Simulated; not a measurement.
# A point defect in K2S: Mn on a K site

What does a Mn on a K site cost in K2S, and how do its neighbours move? It is set in a cell of 48 host atoms, in the charges +1, 0, -1.

Program: an electronic-structure code. Level of theory: DFT PBE, scalar-relativistic, plane waves, PAW. These are calculated values, not measurements.

4 further runs of the same task are left out: 4 set aside as unsound or not needed.

## (1) The starting structure

The structure is cubic, space group Fm-3m (No. 225). The conventional cell has a = 7.462 Å, b = 7.462 Å, c = 7.462 Å, α = 90.00°, β = 90.00°, γ = 90.00°. K (site symmetry -43m) is surrounded by 4 S at 3.23 Å. S (site symmetry m-3m) is surrounded by 8 K at 3.23 Å.

Structure file:

```cif
data_structure
_symmetry_space_group_name_H-M 'P 1'
_symmetry_Int_Tables_number 1
_cell_length_a 5.2765
_cell_length_b 5.2765
_cell_length_c 5.2765
_cell_angle_alpha 60.000
_cell_angle_beta 60.000
_cell_angle_gamma 60.000
_cell_volume 103.88
loop_
_atom_site_label
_atom_site_type_symbol
_atom_site_fract_x
_atom_site_fract_y
_atom_site_fract_z
_atom_site_occupancy
K1 K 0.75000 0.75000 0.75000 1
K2 K 0.25000 0.25000 0.25000 1
S1 S 0.00000 0.00000 0.00000 1
```

It goes back to an entry of the Materials Project.

It is the result of an earlier relaxation at this level (volume 34.63 Å³/atom; gap on the mesh: 2.32 eV).

The host's static dielectric tensor, from an earlier linear-response run, has a mean of 6.38.

The perfect supercell (rows 1 1 1; 1 -3 1; 1 1 -3 in vectors of this cell) comes from an earlier run at this level (48 atoms, E(σ→0) -63693.7518 eV, gap 2.75 eV on its own mesh).

## (2) The defect cell

The atom at (0.750, 0.000, 0.000) of the supercell is replaced. The other atoms start on their ideal sites. Its neighbours are 4 S at 3.23 Å, 6 K at 3.73 Å.

## (3) Charge state 0

Contents of input.yaml:

```yaml
crystal:
  lattice:
    - [7.4620771295, 7.4620771295, 7.4620771295]
    - [-7.4620771295, 7.4620771295, -7.4620771295]
    - [-7.4620771295, -7.4620771295, 7.4620771295]
  atoms:
    - { symbol: Mn, position: [0.75, 0.0, 0.0], spin: 4.0 }
    - { symbol: K, position: [0.75, 0.75, 0.25] }
    - { symbol: K, position: [0.0, 0.75, 0.0] }
    - { symbol: K, position: [0.75, 0.5, 0.5] }
    - { symbol: K, position: [0.0, 0.5, 0.25] }
    - { symbol: K, position: [0.25, 0.5, 0.0] }
    - { symbol: K, position: [0.75, 0.25, 0.75] }
    - { symbol: K, position: [0.0, 0.25, 0.5] }
    - { symbol: K, position: [0.25, 0.25, 0.25] }
    - { symbol: K, position: [0.5, 0.25, 0.0] }
    - { symbol: K, position: [0.0, 0.0, 0.75] }
    - { symbol: K, position: [0.25, 0.0, 0.5] }
    - { symbol: K, position: [0.5, 0.0, 0.25] }
    - { symbol: K, position: [0.25, 0.75, 0.75] }
    - { symbol: K, position: [0.5, 0.75, 0.5] }
    - { symbol: K, position: [0.5, 0.5, 0.75] }
    - { symbol: K, position: [0.25, 0.0, 0.0] }
    - { symbol: K, position: [0.25, 0.75, 0.25] }
    - { symbol: K, position: [0.5, 0.75, 0.0] }
    - { symbol: K, position: [0.25, 0.5, 0.5] }
    - { symbol: K, position: [0.5, 0.5, 0.25] }
    - { symbol: K, position: [0.75, 0.5, 0.0] }
    - { symbol: K, position: [0.25, 0.25, 0.75] }
    - { symbol: K, position: [0.5, 0.25, 0.5] }
    - { symbol: K, position: [0.75, 0.25, 0.25] }
    - { symbol: K, position: [0.0, 0.25, 0.0] }
    - { symbol: K, position: [0.5, 0.0, 0.75] }
    - { symbol: K, position: [0.75, 0.0, 0.5] }
    - { symbol: K, position: [0.0, 0.0, 0.25] }
    - { symbol: K, position: [0.75, 0.75, 0.75] }
    - { symbol: K, position: [0.0, 0.75, 0.5] }
    - { symbol: K, position: [0.0, 0.5, 0.75] }
    - { symbol: S, position: [0.5, 0.75, 0.75] }
    - { symbol: S, position: [0.5, 0.5, 0.0] }
    - { symbol: S, position: [0.75, 0.5, 0.75] }
    - { symbol: S, position: [0.5, 0.25, 0.25] }
    - { symbol: S, position: [0.75, 0.25, 0.0] }
    - { symbol: S, position: [0.0, 0.25, 0.75] }
    - { symbol: S, position: [0.5, 0.0, 0.5] }
    - { symbol: S, position: [0.75, 0.0, 0.25] }
    - { symbol: S, position: [0.0, 0.0, 0.0] }
    - { symbol: S, position: [0.25, 0.0, 0.75] }
    - { symbol: S, position: [0.75, 0.75, 0.5] }
    - { symbol: S, position: [0.0, 0.75, 0.25] }
    - { symbol: S, position: [0.25, 0.75, 0.0] }
    - { symbol: S, position: [0.0, 0.5, 0.5] }
    - { symbol: S, position: [0.25, 0.5, 0.25] }
    - { symbol: S, position: [0.25, 0.25, 0.5] }
  host:
    lattice:
      - [0.0, 3.7310385647, 3.7310385647]
      - [3.7310385647, 0.0, 3.7310385647]
      - [3.7310385647, 3.7310385647, 0.0]
    atoms:
      - { symbol: K, position: [0.75, 0.75, 0.75] }
      - { symbol: K, position: [0.25, 0.25, 0.25] }
      - { symbol: S, position: [0.0, 0.0, 0.0] }
basis:
  ecutwfc: 420
  xc_grid: 2
kpoints:
  mp_grid: { grid: [2, 2, 2], shift: [0.5, 0.5, 0.5] }
hamiltonian:
  xc: pbe
scf:
  occupations: { method: gaussian, width: 0.01 }
output:
  forces: true
  stress: false
  eigenvalues: true
  populations: true
  charged_corrections:
    defect_position: [0.75, 0.0, 0.0]
    epsilon: [[6.3831, 0.0, 0.0], [0.0, 6.3831, 0.0], [0.0, 0.0, 6.3831]]
  write_density: true
  write_potential: true
  elf: true
  volumetric_format: npy
magnetization:
  spin_polarized: true
relax:
  adjacent_minimum: "off"
  f_tol: 0.025
  max_steps: 45
```

On the command line:

```sh
$ dft run input.yaml --threads 4 --pin off --max-ram 6144MiB --backend cpu --events-out ev --progress --plain --runs-dir out
```

The log of the run, cut to the lines that bear on the results:

```text
Warning: RAYON_NUM_THREADS=4 ignored (pool sized by the plan → 4); use --threads N
[...]
Pseudopotentials: kind: paw
Pseudopotential: Mn, paw, valence charge 15, recommended cutoff 420 eV (normal), Mn.paw
Pseudopotential: K, paw, valence charge 9, recommended cutoff 420 eV (normal), K.paw
Pseudopotential: S, paw, valence charge 6, recommended cutoff 420 eV (normal), S.paw
Functional definition: PBE
[...]
Crystal: 48 atoms, lattice volume = 1662.031 Å³
Basis set: ecut = 420 eV, 32421 PW (Γ), exchange–correlation on 180×180×180 points (8 copies of the dense FFT grid, shifted against one another)
Bands: 245, of which v1, the nominal top of the filled ones, is band 195 counted from 1 (194 counted from 0)
[...]
relax step   1: F+E_penalty+E_count = -66050.96627910 eV  Δ(F+E_penalty+E_count) = +0.000e0 eV  max|allowed force component| = 2.024e-1 eV/Å  Δτ_max = 0.0000 Å  (10 SCF iters, dr2 threshold 1.56e-5 eV, accepted)
[...]
relax step   2: F+E_penalty+E_count = -66051.09983454 eV  Δ(F+E_penalty+E_count) = -1.336e-1 eV  max|allowed force component| = 1.305e-1 eV/Å  Δτ_max = 0.1090 Å  (6 SCF iters, dr2 threshold 2.56e-6 eV, accepted)
[...]
spin=Collinear: Resta preconditioning applied to the charge; magnetization (m = ρ↑ − ρ↓) channel mixes plain (no charge-response kernel on spin).
[...]
SCF iter  11: F=—  HF=-66051.292219 eV  |F-HF|=—  |Δ(HF+E_count)|=   3.78e-6  Δρ=9.96e-6 (↑5.88e-6 ↓9.96e-6)  dr2=6.39e-6  dr2_m=2.22e-7  M=5.500 μB ∫|m|=5.563 μB  β_m=0.52  ethr=3.47e-9  ⟨swp⟩=2.2  Hψ=1767  notcnv=0  defer=169
```

## (4) More of the same log: Mn on a K site (c), charge +0, atoms relaxed at the host's cell

The log, continued, cut to the lines that bear on the results:

```text
SCF iter  12: F=—  HF=-66051.292221 eV  |F-HF|=—  |Δ(HF+E_count)|=   1.70e-6  Δρ=3.59e-6 (↑2.06e-6 ↓3.59e-6)  dr2=4.31e-7  dr2_m=8.87e-8  M=5.500 μB ∫|m|=5.563 μB  β_m=0.72  ethr=1.64e-9  ⟨swp⟩=2.0  Hψ=1469  notcnv=0  defer=169
[...]
relax step   3: F+E_penalty+E_count = -66051.29222108 eV  Δ(F+E_penalty+E_count) = -1.924e-1 eV  max|allowed force component| = 2.149e-1 eV/Å  Δτ_max = 0.1938 Å  (13 SCF iters, dr2 threshold 1.06e-6 eV, accepted)
[...]
  atom   1  Mn    -0.00000000    -0.00000000     0.00000000
  atom   2  K     -0.00458797     0.00171128    -0.00171128
  atom   3  K     -0.00171128     0.00458797    -0.00171128
  atom   4  K     -0.00000000    -0.00000000    -0.00000000
  atom   5  K      0.00171128    -0.00171128    -0.00458797
  atom   6  K     -0.00000000    -0.00000000    -0.00000000
  atom   7  K     -0.00458797    -0.00171128     0.00171128
  atom   8  K      0.00171128    -0.00458797    -0.00171128
[...]
--- Band table (eV) ---
[...]
```

## (5) The log goes on: Mn on a K site (c), charge +0, atoms relaxed at the host's cell

The log, continued, cut to the lines that bear on the results:

```text
[...]
--- Relaxed structure (8 steps of the walk, 8 accepted, 0 SCFs on fresh bases) ---
  F+E_penalty+E_count = -66051.70895415 eV   max|allowed force component| = 1.723e-2 eV/Å
  atoms:
    - { symbol: Mn, position: [0.75, 0.0, 0.0] }
    - { symbol: K, position: [0.75, 0.7466603127104794, 0.2414057600113961] }
    - { symbol: K, position: [-0.008594239988603924, 0.7466603127104794, 0.0] }
    - { symbol: K, position: [0.75, 0.5, 0.5] }
[...]
    29      K      8.3160     0.0123
    30      K      8.3237     0.0101
    31      K      8.3237     0.0101
    32      S      7.1541     0.0683
    33      S      7.2436     0.0066
    34      S      7.2436     0.0066
    35      S      7.2436     0.0066
    36      S      7.1541     0.0683
    37      S      7.2436     0.0066
    38      S      7.2436     0.0066
    39      S      7.1541     0.0683
    40      S      7.1541     0.0683
    41      S      7.2436     0.0066
    42      S      7.2436     0.0066
```

## (6) The output, continued: Mn on a K site (c), charge +0, atoms relaxed at the host's cell

The log, continued:

```text
    43      S      7.2436     0.0066
    44      S      7.2436     0.0066
    45      S      7.2436     0.0066
    46      S      7.2436     0.0066
    47      S      7.2436     0.0066
  spilling = 0.006472 (of n_electrons = 390.000000)
```

It took 15 min on 4 threads of Arm Neoverse V1, shared host; peak memory 4.4 GiB.

The steps of the relaxation:

```csv
step,energy from step 1 (eV/cell),largest force component (eV/Å)
1,0.0000,0.2024
2,-0.1336,0.1305
3,-0.3259,0.2149
4,-0.6466,0.1871
5,-0.6975,0.1623
6,-0.7355,0.0256
7,-0.7355,0.0256
8,-0.7427,0.0172
```

Step 1 is the start. Step 7 solves the same geometry again.

The largest move, 0.62 Å, is shared by several atoms, S33 among them.

The cell's moment is 5.50 μB; within the atoms' spheres the largest parts sit on Mn1 (4.29).

The maps below use the cell's axes, with the origin moved to put the defect at the centre.

Density in a lattice plane of the grid's cell (edges 12.92 and 12.92 Å, at 0.492 of the third edge), which holds Mn and K and S.

Ten even steps from ' ' (0.00 e/Å³) to '@' (23.64 e/Å³):
```
..                    ....                      
                                                
                                                
                                                
            ....                    ....        
          ....                      ..          
                                                
                                                
                                                
....                  ..@@--                  ..
..                    ..::                    ..
                                                
                                                
                                                
            ....                  ......        
            ..                    ....          
                                                
                                                
                                                
....                    ....                    
```
Columns run along the first of these edges and rows up along the second, over one cell in 24 and 20 even steps from the bottom left corner. Atoms in the plane (fractional): Mn at (0.50, 0.49), K at (0.75, 0.24), K at (0.00, 0.99), K at (0.25, 0.73), K at (1.00, 0.49), K at (0.25, 0.24), K at (0.50, 0.98), K at (0.76, 0.74), S at (0.26, 0.99), S at (0.50, 0.69), S at (0.71, 0.49), S at (0.00, 0.24).

ELF in the same plane.

Ten even steps from '0' (0.01) to '9' (0.88):
```
991499698159994000000079
510689974027620000000015
001452000000013300231000
000003996015788506997000
000059797069999429698000
000079991399069249992000
000027710799797002200000
120000002578731125776200
995000000121341499996008
696000000115971870795069
981000000115733988972089
102310000111114899720024
788610110001102540010003
999606995000000006994079
079239697000000079694298
897069992000000089980699
862025301210000026500689
010002588620010000001441
996059999704996000000005
696089059419798000000059
```
Columns run along the first of these edges and rows up along the second, over one cell in 24 and 20 even steps from the bottom left corner. Atoms in the plane (fractional): Mn at (0.50, 0.49), K at (0.75, 0.24), K at (0.00, 0.99), K at (0.25, 0.73), K at (1.00, 0.49), K at (0.25, 0.24), K at (0.50, 0.98), K at (0.76, 0.74), S at (0.26, 0.99), S at (0.50, 0.69), S at (0.71, 0.49), S at (0.00, 0.24).

Both are smooth fields of the valence electrons: close to the nuclei they are not physical.

Spin density (up less down) in a lattice plane of the grid's cell (edges 12.92 and 12.92 Å, at 0.492 of the third edge), which holds Mn and K and S.

Values in e/Å³, 12 rows by 12 columns:
```
 0.00  0.00  0.00  0.00  0.00  0.00  0.00  0.00  0.00  0.00  0.00  0.00
 0.00  0.00  0.00  0.00  0.00  0.00  0.00  0.00  0.00  0.00  0.00  0.00
 0.00  0.00  0.00  0.00  0.00  0.00  0.00  0.01  0.00  0.00  0.00  0.00
 0.00  0.00  0.00  0.00  0.00  0.01  0.00  0.00  0.00  0.00  0.00  0.00
 0.00  0.00  0.00  0.00  0.00  0.00  0.03  0.05  0.00  0.01  0.00  0.00
 0.00  0.00  0.00  0.00  0.00  0.10  7.28  0.12 -0.01  0.00  0.00  0.00
 0.00  0.00  0.00  0.00  0.00  0.07  0.22  0.01  0.01  0.00  0.00  0.00
 0.00  0.00  0.00  0.00  0.00  0.00  0.01  0.00  0.00  0.00  0.00  0.00
 0.00  0.00  0.00  0.00  0.00  0.00  0.00  0.00  0.00  0.00  0.00  0.00
 0.00  0.00  0.00  0.00  0.00  0.00  0.00  0.00  0.00  0.00  0.00  0.00
 0.00  0.00  0.00  0.00  0.00  0.00  0.00  0.00  0.00  0.00  0.00  0.00
 0.00  0.00  0.00  0.00  0.00  0.00  0.00  0.00  0.00  0.00  0.00  0.00
```
Columns run along the first of these edges and rows up along the second, over one cell in 12 and 12 even steps from the bottom left corner. Atoms in the plane (fractional): Mn at (0.50, 0.49), K at (0.75, 0.24), K at (0.00, 0.99), K at (0.25, 0.73), K at (1.00, 0.49), K at (0.25, 0.24), K at (0.50, 0.98), K at (0.76, 0.74), S at (0.26, 0.99), S at (0.50, 0.69), S at (0.71, 0.49), S at (0.00, 0.24).

The highest ELF values outside the cores: 0.88 in the shell around S, 0.9 Å from S.

## (7) Charge 0 again, with another moment

From the relaxed positions the run starts again with a total moment of 2 μB; the lower of the two states is kept.

Contents of input.yaml:

```yaml
crystal:
  lattice:
    - [7.4620771295, 7.4620771295, 7.4620771295]
    - [-7.4620771295, 7.4620771295, -7.4620771295]
    - [-7.4620771295, -7.4620771295, 7.4620771295]
  atoms:
    - { symbol: Mn, position: [0.75, 0.0, 0.0], spin: 2.0 }
    - { symbol: K, position: [0.75, 0.7466603127, 0.24140576] }
    - { symbol: K, position: [-0.00859424, 0.7466603127, 0.0] }
    - { symbol: K, position: [0.75, 0.5, 0.5] }
    - { symbol: K, position: [0.0033396873, 0.4947454473, 0.2533396873] }
    - { symbol: K, position: [0.25, 0.5, 0.0] }
    - { symbol: K, position: [0.75, 0.24140576, 0.7466603127] }
    - { symbol: K, position: [0.0033396873, 0.2533396873, 0.4947454473] }
    - { symbol: K, position: [0.2447454473, 0.2533396873, 0.2533396873] }
    - { symbol: K, position: [0.4966603127, 0.24140576, 0.0] }
    - { symbol: K, position: [-0.00859424, 0.0, 0.7466603127] }
    - { symbol: K, position: [0.25, 0.0, 0.5] }
    - { symbol: K, position: [0.4966603127, 0.0, 0.24140576] }
    - { symbol: K, position: [0.2552545527, 0.75859424, 0.75859424] }
    - { symbol: K, position: [0.50859424, 0.75859424, 0.5052545527] }
    - { symbol: K, position: [0.50859424, 0.5052545527, 0.75859424] }
    - { symbol: K, position: [0.2414629468, 0.0, 0.0] }
    - { symbol: K, position: [0.25, 0.75, 0.25] }
    - { symbol: K, position: [0.4987446344, 0.7487446344, 0.0] }
    - { symbol: K, position: [0.2585370532, 0.5085370532, 0.5085370532] }
    - { symbol: K, position: [0.5, 0.5, 0.25] }
    - { symbol: K, position: [0.75, 0.4914629468, 0.0] }
    - { symbol: K, position: [0.25, 0.25, 0.75] }
    - { symbol: K, position: [0.5, 0.25, 0.5] }
    - { symbol: K, position: [0.75, 0.2512553656, 0.2512553656] }
    - { symbol: K, position: [0.0012553656, 0.2512553656, 0.0] }
    - { symbol: K, position: [0.4987446344, 0.0, 0.7487446344] }
    - { symbol: K, position: [0.75, 0.0, 0.4914629468] }
    - { symbol: K, position: [0.0012553656, 0.0, 0.2512553656] }
    - { symbol: K, position: [0.75, 0.7487446344, 0.7487446344] }
    - { symbol: K, position: [0.0, 0.75, 0.5] }
    - { symbol: K, position: [0.0, 0.5, 0.75] }
    - { symbol: S, position: [0.5479894488, 0.7979894488, 0.7979894488] }
    - { symbol: S, position: [0.5025740946, 0.4963867953, 0.0] }
    - { symbol: S, position: [0.75, 0.4963867953, 0.7525740946] }
    - { symbol: S, position: [0.4938127007, 0.2474259054, 0.2474259054] }
    - { symbol: S, position: [0.75, 0.2020105512, 0.0] }
    - { symbol: S, position: [-0.0025740946, 0.2474259054, 0.7438127007] }
    - { symbol: S, position: [0.5025740946, 0.0, 0.4963867953] }
    - { symbol: S, position: [0.75, 0.0, 0.2020105512] }
    - { symbol: S, position: [-0.0479894488, 0.0, 0.0] }
    - { symbol: S, position: [0.2463867953, 0.0, 0.7525740946] }
    - { symbol: S, position: [0.75, 0.7525740946, 0.4963867953] }
    - { symbol: S, position: [-0.0025740946, 0.7438127007, 0.2474259054] }
    - { symbol: S, position: [0.2463867953, 0.7525740946, 0.0] }
    - { symbol: S, position: [0.0061872993, 0.5036132047, 0.5036132047] }
    - { symbol: S, position: [0.2536132047, 0.5036132047, 0.2561872993] }
    - { symbol: S, position: [0.2536132047, 0.2561872993, 0.5036132047] }
  host:
    lattice:
      - [0.0, 3.7310385647, 3.7310385647]
      - [3.7310385647, 0.0, 3.7310385647]
      - [3.7310385647, 3.7310385647, 0.0]
    atoms:
      - { symbol: K, position: [0.75, 0.75, 0.75] }
      - { symbol: K, position: [0.25, 0.25, 0.25] }
      - { symbol: S, position: [0.0, 0.0, 0.0] }
basis:
  ecutwfc: 420
  xc_grid: 2
kpoints:
  mp_grid: { grid: [2, 2, 2], shift: [0.5, 0.5, 0.5] }
hamiltonian:
  xc: pbe
scf:
  occupations: { method: gaussian, width: 0.01 }
output:
  forces: true
  stress: false
  eigenvalues: true
  populations: true
  charged_corrections:
    defect_position: [0.75, 0.0, 0.0]
    epsilon: [[6.3831, 0.0, 0.0], [0.0, 6.3831, 0.0], [0.0, 0.0, 6.3831]]
  write_density: true
  write_potential: true
  elf: true
  volumetric_format: npy
magnetization:
  spin_polarized: true
relax:
  adjacent_minimum: "off"
  f_tol: 0.025
  max_steps: 45
```

On the command line:

```sh
$ dft run input.yaml --threads 4 --pin off --max-ram 6144MiB --backend cpu --events-out ev --progress --plain --runs-dir out
```

The log of the run, cut to the lines that bear on the results:

```text
Warning: RAYON_NUM_THREADS=4 ignored (pool sized by the plan → 4); use --threads N
[...]
Pseudopotentials: kind: paw
Pseudopotential: Mn, paw, valence charge 15, recommended cutoff 420 eV (normal), Mn.paw
Pseudopotential: K, paw, valence charge 9, recommended cutoff 420 eV (normal), K.paw
Pseudopotential: S, paw, valence charge 6, recommended cutoff 420 eV (normal), S.paw
Functional definition: PBE
[...]
Crystal: 48 atoms, lattice volume = 1662.031 Å³
[...]
relax step   2: F+E_penalty+E_count = -66051.70476661 eV  Δ(F+E_penalty+E_count) = -2.771e-7 eV  max|allowed force component| = 2.089e-2 eV/Å  Δτ_max = 0.0000 Å  (3 SCF iters, accepted)
SCF converged after 3 iterations
Magnetization: 4.5000 μB (197.2500 up, 192.7500 down)
Absolute magnetization: 5.3531 μB (∫|ρ↑−ρ↓|, with the PAW one-centre terms)
Spin contamination: 0.4925 ħ² per cell (⟨S²⟩ above its minimum at these occupations)
```

## (8) More of the same log: Mn on a K site (c), charge +0, atoms relaxed at the host's cell, started again with a moment of 2 muB

Output, continued, cut to the lines that bear on the results:

```text
[...]
Free energy (F): -66051.704767 eV
[...]
E sigma→0 (E₀):  -66051.703802 eV
Entropy (-TS):   -0.001929 eV (-0.040 meV/atom)
Fermi energy:    5.025395 eV
[...]
--- Forces (eV/Å), atoms counted from 1 ---
  atom   1  Mn    -0.00000000    -0.00000000     0.00000000
  atom   2  K     -0.00444058     0.00075594    -0.00075594
  atom   3  K     -0.00075594     0.00444058    -0.00075594
  atom   4  K      0.00000000     0.00000000    -0.00000000
  atom   5  K      0.00075594    -0.00075594    -0.00444058
  atom   6  K     -0.00000000    -0.00000000     0.00000000
  atom   7  K     -0.00444058    -0.00075594     0.00075594
  atom   8  K      0.00075594    -0.00444058    -0.00075594
[...]
--- Band table (eV) ---
[...]
```

(Part 1 of 4 ends here.)
